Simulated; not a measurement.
# YN: the effect of functional

The system is YN.

```
Y N
1.0
     0.00000    2.66553    2.66553
     2.66553    0.00000    2.66553
     2.66553    2.66553    0.00000
Y N
1 1
Cartesian
  0.0000 0.0000 0.0000
  1.3328 1.3328 1.3328
```

The cell comes from a database or a generator and needn't be the stable form of this composition.

The cell isn't the ideal one: volume scaled by 1.02.

Alike in all runs:

* Program: an electronic-structure code
* Task: single point
* Potentials or basis: all-electron LAPW, scalar-relativistic
* Cutoff: 270 eV (chosen from the basis error)
* Basis error allowed: 0.001 eV/atom
* k mesh: 9 × 9 × 9
* Occupations: fermi-dirac, width 0.05 eV
* Spin: no spin polarisation

| functional | gap on the mesh (eV) | pressure (GPa) |
| --- | --- | --- |
| LDA | ? | ? |
| PBEsol | 1.95 | -6.3 |
| r2SCAN | 2.48 | -4.0 |

Problem. What does the run with functional LDA give?

Solution. gap on the mesh 1.97 eV; pressure -8.9 GPa.

Caveats: an odd mesh through Γ misses points on the zone boundary, where band edges often lie.

Wall-clock times with 2 atoms in the input: PBEsol single point, 15 s; LDA single point, 16 s; r2SCAN single point, 17 s. They ran on one thread of Arm Neoverse V1. Each time covers all that its run computed. The hosts were shared, so the times are rough. The program was a development build.
